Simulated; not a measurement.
# LaSe: relaxing cell and atoms and elastic constants, part 2 of 2

The task, for LaSe: 2 runs in a chain (relaxing cell and atoms and elastic constants).

DFT PBEsol, scalar-relativistic, plane waves, PAW.

**3. Elastic constants**

It takes the final geometry of step 2.

File input.yaml:

```yaml
crystal:
  lattice:
    - [0.0, 3.0098484187, 3.0098484187]
    - [3.0098484187, 0.0, 3.0098484187]
    - [3.0098484187, 3.0098484187, 0.0]
  atoms:
    - { symbol: La, position: [0.0, 0.0, 0.0] }
    - { symbol: Se, position: [0.5, 0.5, 0.5] }
scf:
  occupations: { method: fermi_dirac, width: 0.05 }
output:
  eigenvalues: true
hamiltonian:
  xc: pbesol
elastic:
  mode: relaxed_ion
  amplitude: 0.005
kpoints:
  mp_grid: { grid: [20, 20, 20] }
```

The run is started by

```console
$ dft run input.yaml --threads 4 --pin off --max-ram 8192MiB --backend cpu --events-out ev --progress --plain --runs-dir out
```

The log of the run:

```text
Warning: RAYON_NUM_THREADS=4 ignored (pool sized by the plan → 4); use --threads N
Engine: dft, aarch64-unknown-linux-gnu
Pseudopotentials: kind: paw
Pseudopotential: La, paw, valence charge 11, recommended cutoff 420 eV (normal), La.paw
Pseudopotential: Se, paw, valence charge 16, recommended cutoff 420 eV (normal), Se.paw
Functional definition: PBEsol
  exchange = pbesol_x
  correlation = pbesol_c
Crystal: 2 atoms, lattice volume = 54.534 Å³
Basis set: ecut = 420 eV, 1067 PW (Γ), exchange–correlation on 60×60×60 points (8 copies of the dense FFT grid, shifted against one another)
Bands: 18, of which v1, the nominal top of the filled ones, is band 14 counted from 1 (13 counted from 0)
Symmetry: 48 space group operations
Space group: Fm-3m (ITA 225), of the structure as read, at distance tolerance 3.8e-5 Å
k-points: 256 of 8000
Non-local potential: La, projectors of the file, l = 0: 3, l = 1: 2, l = 2: 2, l = 3: 3
Non-local potential: Se, projectors of the file, l = 0: 2, l = 1: 2, l = 2: 3, l = 3: 1
PAW form: soft (Blöchl's): semilocal exchange-correlation on the pseudo side does not see the compensation charge
PAW frozen core: La, regenerated for the run's functional, and the local potential with it (the file was generated under x = pbe(κ = 0.804, μ = 0.2195149727645171), c = pbe(β = 0.06672455060314922))
PAW frozen core: Se, regenerated for the run's functional, and the local potential with it (the file was generated under x = pbe(κ = 0.804, μ = 0.2195149727645171), c = pbe(β = 0.06672455060314922))
PAW one-centre angular grid: La, 590 points (default); XC on 64 Gauss nodes
PAW one-centre angular grid: Se, 590 points (default); XC on 64 Gauss nodes
Initial density: superposition of atomic densities (neutral atoms: chi_scale 0, normalization atom), corrected by the library's trained network
Initial wavefunctions: pseudopotential atomic-orbital guess
Functional: x = pbesol(κ = 0.804, μ = 0.12345679012345678), c = pbesol(β = 0.046)
SCF iter   1: F=—  HF=-11589.544810 eV  |F-HF|=—  |Δ(HF+E_count)|=         —  Δρ=2.21e-3  dr2=3.72e-3  ethr=1.77e-3  ⟨swp⟩=4.0  Hψ=18476  notcnv=0
preconditioner: auto → Kerker (q_TF=auto, 2.427 Å⁻¹)  [metal: Δε(μ)=0.013 eV  Ē_g=11.622 eV  σ=0.050 eV  W_gap=0.06  n_scr=14 (ndim 8)  ℏωp=19.5 eV  f_vac=0.000  D(μ)=1.31/eV (n_scr^D=8)]
SCF iter   2: F=—  HF=-11589.543209 eV  |F-HF|=—  |Δ(HF+E_count)|=   1.60e-3  Δρ=1.26e-3  dr2=1.13e-3  ethr=1.38e-5  ⟨swp⟩=2.4  Hψ=10923  notcnv=0
SCF iter   3: F=—  HF=-11589.543027 eV  |F-HF|=—  |Δ(HF+E_count)|=   1.81e-4  Δρ=4.97e-4  dr2=2.04e-4  ethr=4.18e-6  ⟨swp⟩=2.6  Hψ=7020  notcnv=0
SCF iter   4: F=—  HF=-11589.542995 eV  |F-HF|=—  |Δ(HF+E_count)|=   3.18e-5  Δρ=1.49e-4  dr2=1.19e-5  ethr=7.54e-7  ⟨swp⟩=2.0  Hψ=5744  notcnv=0
SCF iter   5: F=—  HF=-11589.542993 eV  |F-HF|=—  |Δ(HF+E_count)|=   2.73e-6  Δρ=3.87e-5  dr2=8.63e-7  ethr=4.39e-8  ⟨swp⟩=2.1  Hψ=8045  notcnv=0
SCF iter   6: F=—  HF=-11589.542993 eV  |F-HF|=—  |Δ(HF+E_count)|=   3.73e-7  Δρ=9.47e-6  dr2=6.34e-8  ethr=3.20e-9  ⟨swp⟩=2.5  Hψ=7987  notcnv=0
SCF iter   7: F=—  HF=-11589.542993 eV  |F-HF|=—  |Δ(HF+E_count)|=   2.07e-9  Δρ=1.68e-6  dr2=1.10e-9  ethr=2.35e-10  ⟨swp⟩=2.0  Hψ=8145  notcnv=0
SCF iter   8: F=—  HF=-11589.542993 eV  |F-HF|=—  |Δ(HF+E_count)|=  7.06e-10  Δρ=3.39e-7  dr2=3.56e-11  ethr=4.08e-12  ⟨swp⟩=2.2  Hψ=7141  notcnv=0
SCF iter   9: F=—  HF=-11589.542993 eV  |F-HF|=—  |Δ(HF+E_count)|=  1.27e-11  Δρ=5.57e-8  dr2=1.00e-12  ethr=1.32e-13 (applied; sched 1.00e-12)  ⟨swp⟩=2.0  Hψ=8090  notcnv=0
SCF iter  10: F=-11589.542993 eV  HF=-11589.542993 eV  |F-HF|=1.82e-12  |Δ(HF+E_count)|=  1.82e-12  Δρ=5.62e-9  dr2=1.02e-14  ethr=1.00e-12  ⟨swp⟩=4.9  Hψ=17128  notcnv=0
SCF 1 converged in 10 iterations: F = -11589.542993 eV  dr2 = 1.02e-14
Crystal: 2 atoms, lattice volume = 53.988 Å³
Basis set: ecut = 420 eV, 1057 PW (Γ), exchange–correlation on 60×60×60 points (8 copies of the dense FFT grid, shifted against one another)
Symmetry: 16 space group operations
k-points: 641 of 8000
Initial density: handed on by an earlier stage of this run
Initial wavefunctions: those handed on with the density
[... 2 lines left out ...]
preconditioner: auto → Kerker (q_TF=auto, 2.431 Å⁻¹)  [metal: Δε(μ)=0.004 eV  Ē_g=11.628 eV  σ=0.050 eV  W_gap=0.02  n_scr=14 (ndim 8)  ℏωp=19.6 eV  f_vac=0.000  D(μ)=1.30/eV (n_scr^D=12)]
[... 9 lines left out ...]
SCF 2 converged in 10 iterations: F = -11589.539550 eV  dr2 = 5.04e-14
Crystal: 2 atoms, lattice volume = 55.079 Å³
[... 2 lines left out ...]
preconditioner: auto → Kerker (q_TF=auto, 2.423 Å⁻¹)  [metal: Δε(μ)=0.005 eV  Ē_g=11.586 eV  σ=0.050 eV  W_gap=0.02  n_scr=14 (ndim 8)  ℏωp=19.4 eV  f_vac=0.000  D(μ)=1.34/eV (n_scr^D=14)]
[... 7 lines left out ...]
SCF 3 converged in 8 iterations: F = -11589.539859 eV  dr2 = 2.91e-14
Crystal: 2 atoms, lattice volume = 54.806 Å³
[... 1 line left out ...]
preconditioner: auto → Kerker (q_TF=auto, 2.425 Å⁻¹)  [metal: Δε(μ)=0.006 eV  Ē_g=11.601 eV  σ=0.050 eV  W_gap=0.03  n_scr=14 (ndim 8)  ℏωp=19.4 eV  f_vac=0.000  D(μ)=1.33/eV (n_scr^D=14)]
[... 4 lines left out ...]
SCF 4 converged in 5 iterations: F = -11589.542197 eV  dr2 = 1.69e-14
Crystal: 2 atoms, lattice volume = 54.261 Å³
[... 1 line left out ...]
preconditioner: auto → Kerker (q_TF=auto, 2.429 Å⁻¹)  [metal: Δε(μ)=0.007 eV  Ē_g=11.626 eV  σ=0.050 eV  W_gap=0.03  n_scr=14 (ndim 8)  ℏωp=19.5 eV  f_vac=0.000  D(μ)=1.31/eV (n_scr^D=12)]
[... 5 lines left out ...]
SCF 5 converged in 6 iterations: F = -11589.542147 eV  dr2 = 3.68e-15
Crystal: 2 atoms, lattice volume = 54.532 Å³
Symmetry: 8 space group operations
k-points: 1166 of 8000
[... 2 lines left out ...]
preconditioner: auto → Kerker (q_TF=auto, 2.427 Å⁻¹)  [metal: Δε(μ)=0.003 eV  Ē_g=11.612 eV  σ=0.050 eV  W_gap=0.01  n_scr=14 (ndim 8)  ℏωp=19.5 eV  f_vac=0.000  D(μ)=1.32/eV (n_scr^D=14)]
[... 8 lines left out ...]
SCF 6 converged in 9 iterations: F = -11589.542722 eV  dr2 = 1.92e-14
[... 2 lines left out ...]
preconditioner: auto → Kerker (q_TF=auto, 2.427 Å⁻¹)  [metal: Δε(μ)=0.002 eV  Ē_g=11.612 eV  σ=0.050 eV  W_gap=0.01  n_scr=14 (ndim 8)  ℏωp=19.5 eV  f_vac=0.000  D(μ)=1.32/eV (n_scr^D=14)]
[... 7 lines left out ...]
SCF 7 converged in 8 iterations: F = -11589.542722 eV  dr2 = 1.20e-14
Crystal: 2 atoms, lattice volume = 54.533 Å³
SCF iter   1: F=—  HF=-11589.542924 eV  |F-HF|=—  |Δ(HF+E_count)|=         —  Δρ=4.58e-5  dr2=2.36e-8  ethr=1.00e-12  ⟨swp⟩=13.6  Hψ=194810  notcnv=0
preconditioner: auto → Kerker (q_TF=auto, 2.427 Å⁻¹)  [metal: Δε(μ)=0.006 eV  Ē_g=11.613 eV  σ=0.050 eV  W_gap=0.03  n_scr=14 (ndim 8)  ℏωp=19.5 eV  f_vac=0.000  D(μ)=1.32/eV (n_scr^D=14)]
SCF iter   2: F=—  HF=-11589.542925 eV  |F-HF|=—  |Δ(HF+E_count)|=   1.42e-6  Δρ=2.32e-5  dr2=6.05e-9  ethr=1.00e-12  ⟨swp⟩=2.0  Hψ=39449  notcnv=0
SCF iter   3: F=—  HF=-11589.542926 eV  |F-HF|=—  |Δ(HF+E_count)|=   4.91e-7  Δρ=4.32e-8  dr2=7.24e-13  ethr=1.00e-12  ⟨swp⟩=2.0  Hψ=31002  notcnv=0
SCF iter   4: F=—  HF=-11589.542926 eV  |F-HF|=—  |Δ(HF+E_count)|=    0.00e0  Δρ=1.69e-8  dr2=1.78e-13  ethr=1.00e-12  ⟨swp⟩=4.8  Hψ=76409  notcnv=0
SCF iter   5: F=-11589.542926 eV  HF=-11589.542926 eV  |F-HF|=5.46e-12  |Δ(HF+E_count)|=    0.00e0  Δρ=3.54e-9  dr2=1.11e-14  ethr=1.00e-12  ⟨swp⟩=4.5  Hψ=72831  notcnv=0
SCF 8 converged in 5 iterations: F = -11589.542926 eV  dr2 = 1.11e-14
SCF iter   1: F=—  HF=-11589.542924 eV  |F-HF|=—  |Δ(HF+E_count)|=         —  Δρ=4.58e-5  dr2=2.36e-8  ethr=1.00e-12  ⟨swp⟩=13.7  Hψ=205687  notcnv=0
SCF iter   2: F=—  HF=-11589.542925 eV  |F-HF|=—  |Δ(HF+E_count)|=   1.42e-6  Δρ=2.32e-5  dr2=6.05e-9  ethr=1.00e-12  ⟨swp⟩=2.0  Hψ=39306  notcnv=0
SCF iter   3: F=—  HF=-11589.542926 eV  |F-HF|=—  |Δ(HF+E_count)|=   4.91e-7  Δρ=4.32e-8  dr2=7.26e-13  ethr=1.00e-12  ⟨swp⟩=2.0  Hψ=31092  notcnv=0
SCF iter   4: F=—  HF=-11589.542926 eV  |F-HF|=—  |Δ(HF+E_count)|=    0.00e0  Δρ=1.70e-8  dr2=1.79e-13  ethr=1.00e-12  ⟨swp⟩=4.6  Hψ=74893  notcnv=0
SCF iter   5: F=-11589.542926 eV  HF=-11589.542926 eV  |F-HF|=1.82e-12  |Δ(HF+E_count)|=  3.64e-12  Δρ=3.64e-9  dr2=1.18e-14  ethr=1.00e-12  ⟨swp⟩=4.5  Hψ=73145  notcnv=0
SCF 9 converged in 5 iterations: F = -11589.542926 eV  dr2 = 1.18e-14
SCF converged after 10 iterations
Free energy (F): -11589.542993 eV
Harris-Foulkes:  -11589.542993 eV  (|F-HF|=1.82e-12)
Internal energy: -11589.532386 eV  (E = F + TS)
E sigma→0 (E₀):  -11589.537690 eV
Entropy (-TS):   -0.010607 eV (-5.304 meV/atom)
Fermi energy:    12.291925 eV
--- Per-component energies (eV) ---
  E_band       = -373.144812
  E_kinetic    = 313.146111
  E_local      = -2788.494278  (includes V_loc(G=0)·N_el)
  E_nonlocal   = -494.863763
  E_hartree    = 1346.065159
  E_xc         = -243.145607
  E_vxc        = -247.338574  (∫ρ·V_xc dr)
  E_paw        = -7197.277812  (= ΣΔE_a)
  E_vpaw       = 152.275978  (= ΣTr[D̂ρ^β])
  E_aug_tail   = -0.000607  (compensation charges beyond the density's cutoff)
  E_ewald      = -2526.139548
  E_core_change = 1.177960  (= ΣΔE_core)
  E_smearing   = -0.010607  (= −TS)
  E_closure    = 0.000000  (closes the sum)
  Σ components = -11589.542993   (vs F -11589.542993, Δ=0.00e0)
--- Forces (eV/Å), atoms counted from 1 ---
  atom   1  La    -0.00000000     0.00000000     0.00000000
  atom   2  Se     0.00000000    -0.00000000     0.00000000
  max |Σ_I F_I| component: 1.25e-30 eV/Å
--- Stress (GPa, compression-positive) ---
        0.004268      -0.000000      -0.000000
        0.000000       0.004268       0.000000
       -0.000000       0.000000       0.004268
  P = ⅓ Tr σ = 0.0043 GPa (0.043 kbar)
--- Band table (eV; the first three rows and the last of 256) ---
  k-point 0: bands = ["-36.1843", "-36.1843", "-36.1746", "-36.1746", "-36.1746", "-20.8334", "-4.4041", "-4.4041", "-4.4041", "-1.8592", "9.3915", "9.3915", "9.3915", "12.4057", "12.4057", "12.4057", "13.3374", "13.3374"]
  k-point 1: bands = ["-36.1843", "-36.1843", "-36.1746", "-36.1746", "-36.1746", "-20.8321", "-4.4426", "-4.4051", "-4.4051", "-1.8130", "9.2768", "9.3288", "9.3288", "12.3956", "12.4419", "12.4419", "13.4020", "13.4020"]
  k-point 2: bands = ["-36.1843", "-36.1843", "-36.1746", "-36.1746", "-36.1746", "-20.8281", "-4.5478", "-4.4078", "-4.4078", "-1.6852", "8.9772", "9.1605", "9.1605", "12.3741", "12.5454", "12.5454", "13.5587", "13.5587"]
  k-point 255: bands = ["-36.1845", "-36.1843", "-36.1745", "-36.1745", "-36.1744", "-20.7584", "-4.8338", "-4.8006", "-4.8006", "-1.1923", "7.7793", "8.6294", "8.6294", "12.7666", "12.7666", "13.8940", "13.8940", "13.9583"]
--- Elastic constants: 2 strain directions × 4 members + reference (group order 48) ---
  dense FFT box of the reference and of every strained cell: 30×30×30
  strains applied: 11, 23; error gains: componentwise 1.00 (the most a stress slope's error grows in a printed constant), spectral 1.73 (1 for all six strains in a standard setting)
  C = ∂σ_k/∂η_j (tension-positive GPa; Voigt order 11 22 33 23 13 12):
       193.045     19.176     19.176     -0.000     -0.000      0.000
        19.176    193.045     19.176     -0.000     -0.000      0.000
        19.176     19.176    193.045      0.000     -0.000      0.000
         0.000     -0.000     -0.000     15.952      0.000     -0.000
        -0.000      0.000      0.000     -0.000     15.952     -0.000
         0.000     -0.000     -0.000     -0.000      0.000     15.952
  reference stress σ⁰ (GPa):     -0.004     -0.004     -0.004     -0.000      0.000      0.000
  C* (energy form; C + prestress term) asymmetry max|C*_kj − C*_jk| = 3.553e-15 GPa — a small one proves nothing (zero by symmetry where the batch's group is 432, −43m or m−3m); a large one is finite-difference/SCF noise where every solve meets its electron count
  moduli (Voigt/Reuss/Hill, GPa): K = 77.13/77.13/77.13   G = 44.35/23.69/34.02   E = 88.97   ν = 0.308
  mechanically stable: yes (min eigenvalue of sym C = 15.95 GPa)
  strain η (Voigt 11):  stress-route row diagonal C_11 = 193.05 GPa, energy-path curvature d²(F+E_count+ΔE)/dδ²/Ω₀ = 192.92 GPa
    cells at ±δ against ±2δ: C11 193.14 and 193.43 GPa, apart by 0.15 % of the column's largest entry
         δ    σ_11 (GPa)             F (eV)   n_scf  n_hpsi   n_pw
    -1.000e-2      -2.0624      -11589.5395504      10  281916   1069   relax 0 steps, max|allowed force component| 9.86e-30 eV/Å
    -5.000e-3      -1.0009      -11589.5421474       6  271590   1073   relax 0 steps, max|allowed force component| 1.08e-30 eV/Å
     5.000e-3       0.9305      -11589.5421967       5  251240   1098   relax 0 steps, max|allowed force component| 1.38e-29 eV/Å
     1.000e-2       1.8063      -11589.5398594       8  238263   1098   relax 0 steps, max|allowed force component| 7.89e-30 eV/Å
  strain η (Voigt 23):  stress-route row diagonal C_44 = 15.95 GPa, energy-path curvature d²(F+E_count+ΔE)/dδ²/Ω₀ = 15.83 GPa
    cells at ±δ against ±2δ: C44 15.95 and 15.94 GPa, apart by 0.05 % of the column's largest entry
         δ    σ_23 (GPa)             F (eV)   n_scf  n_hpsi   n_pw
    -1.000e-2      -0.1594      -11589.5427223       9  482364   1079   relax 0 steps, max|allowed force component| 1.60e-29 eV/Å
    -5.000e-3      -0.0797      -11589.5429257       5  448687   1078   relax 0 steps, max|allowed force component| 1.42e-29 eV/Å
     5.000e-3       0.0797      -11589.5429257       5  439045   1078   relax 0 steps, max|allowed force component| 7.49e-30 eV/Å
     1.000e-2       0.1594      -11589.5427223       8  426365   1079   relax 0 steps, max|allowed force component| 2.68e-29 eV/Å
```

Run time: 1.9 min. Hardware: 4 threads of Arm Neoverse V1, shared host; peak memory 1.2 GiB.

Derived from the tensor and the density, 6.634 g/cm³, with v_l = √((B+4G/3)/ρ), v_t = √(G/ρ), v_m = [(2/v_t³+1/v_l³)/3]^(−1/3) and Θ = (ħ/k_B)·v_m·(6π²n/V)^(1/3):

| quantity | value |
| --- | --- |
| bulk modulus B | 77.1 GPa |
| shear modulus G | 34.0 GPa |
| B/G | 2.27 |
| universal anisotropy index | 4.36 |
| sound speeds v_l, v_t | 4297, 2264 m/s |
| Debye temperature Θ | 250 K |

Young's modulus by Cartesian direction:

| direction | E (GPa) |
| --- | --- |
| (1, 0, 0) | 190 |
| (0, 1, 0) | 190 |
| (0, 0, 1) | 190 |
| (1, 1, 0) | 55 |
| (1, 0, 1) | 55 |
| (0, 1, 1) | 55 |
| (1, 1, 1) | 45 |

**4. The runs side by side**

This closing draws on all 2 parts.

| step | volume (Å³/atom) | pressure (GPa) | energy (eV) | gap on the mesh (eV) | time |
| --- | --- | --- | --- | --- | --- |
| 2 | 27.27 | 0.0 | -11589.538 | 0.00 | 26 s |

```
                           quantity                                                                      value
relaxed cell, step 2 (conventional)  a = 6.020 Å, b = 6.020 Å, c = 6.020 Å, α = 90.00°, β = 90.00°, γ = 90.00°
        C11, C12, C44 (relaxed-ion)                                                            193, 19, 16 GPa
       B, G, E (Hill) (relaxed-ion)                                                             77, 34, 89 GPa
        Poisson ratio (relaxed-ion)                                                                       0.31
                  Debye temperature                                                                      250 K
```

**Reading.** It is stable against strain: the least eigenvalue of C is 16 GPa. B/G = 2.27 lies over 1.75, which by Pugh's rule of thumb suggests ductile behaviour; Young's modulus ranges from about 45 to 190 GPa with direction. Against the measured lattice constant a of LaSe, 6.067 Å (powder; “Elastic constants and high-pressure structural transitions in lanthanum monochalcogenides from experiment and theory”, 2007, arxiv:cond-mat/0701778), the calculated 6.020 Å is off by -0.8 %. That is the cell relaxed with PBEsol, without thermal expansion or zero-point motion. Spin-orbit coupling is left out, which matters for the bands of La. The final runs have no spin polarisation, so no magnetic state was tried and one may lie lower.
